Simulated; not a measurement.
# A vibration from a frozen displacement in Ga₂AsP

Theory: DFT r2SCAN, scalar-relativistic, plane waves, PAW. Settings: plane waves to 500 eV, k-mesh 12×12×12 (Γ-centred), Gaussian smearing 0.05 eV. No spin polarisation. Energies are free energies at this smearing, counted from the undisturbed cell; pressure is positive in compression.

Zero of the scan (as given, not relaxed at this level; it stands at 0.0 GPa, and it needn't be the usual structure):

```yaml
crystal:
  lattice:
    - [1.96511, 1.13456, 6.41726]
    - [-1.96511, 1.13456, 6.41726]
    - [0.00000, -2.26911, 6.41726]
  atoms:
    - { symbol: Ga, position: [0.99756, 0.99756, 0.99756] }
    - { symbol: Ga, position: [0.50249, 0.50249, 0.50249] }
    - { symbol: P, position: [0.62502, 0.62502, 0.62502] }
    - { symbol: As, position: [0.12493, 0.12493, 0.12493] }
```

Atom 1 (Ga) is moved by x along the Cartesian unit vector (1.000, 0.000, 0.000); the cell and all other atoms stay fixed. The cell's volume is 85.84 Å³; the moved atoms weigh 69.723 u together and the others 175.618 u. Some rows repeat others by symmetry and weren't run.

```csv
x (Å),ΔE (meV/cell),total force on the moved atoms along the move (eV/Å),pressure (GPa)
-0.4500,966.45,4.5376,3.7151
-0.3600,605.93,3.4911,2.3361
-0.2700,335.28,2.5367,1.3010
-0.1800,147.23,1.6518,0.5828
-0.0900,36.54,0.8140,0.1607
0.0000,0.00,0.0000,0.0215
0.0900,36.54,-0.8140,0.1607
0.1800,147.23,-1.6518,0.5828
0.2700,335.28,-2.5367,1.3010
0.3600,605.93,-3.4911,2.3361
0.4500,966.45,-4.5376,3.7151
```

Question: What frequency belongs to this motion?

Answer: The force constant is k = −dF/dx = 9.044 eV/Å², from the parabola through x = -0.0900, 0 and 0.0900. In every cell the moved atoms swing against the rest, so the mass is μ = m₁m₂/(m₁ + m₂) = 49.909 u, and ν̃ = 521.5 cm⁻¹ × √(|k|/μ) = 222 cm⁻¹. The pattern needn't be a normal mode: ν̃² is then a weighted mean of the squared nonzero frequencies at the zone centre of this cell, taken without macroscopic field, so it lies between the lowest and the highest of them.

Question: How far does the harmonic law reach?

Answer: At x = -0.450 Å, kx²/2 = 915.75 meV against the computed 966.45 meV (+5.5 %): the well is still close to harmonic there.

Question: The pressure changes with x². What does that say about the frequency under compression?

Answer: With E = k(V)x²/2, k ∝ V^(−2γ) and x scaling with the cell as V^(1/3), P − P0 = −∂E/∂V = (2γ − 2/3) ΔE/V. At x = 0.1800 Å, V(P − P0) = 85.84 × 0.56136 / 160.2 eV = 300.78 meV and ΔE = 147.23 meV, so γ = 1/3 + V(P − P0)/(2ΔE) = 1.35. This is the Grüneisen parameter of the motion under uniform scaling of the cell: shrinking the cell evenly by 1 % in volume raises the frequency by about 1.35 %.

Time and hardware: 5 of the runs behind this (r2SCAN single point; inputs of 4 atoms) took 2.9 to 3.3 min of wall time each (median 3.2 min), on 2 threads of Arm Neoverse V2. Launch command: `dft run input.yaml --threads 2 --pin off --max-ram 5120MiB --backend cpu --events-out ev --progress --plain --runs-dir out`. The hosts were shared, and the program was a development build.
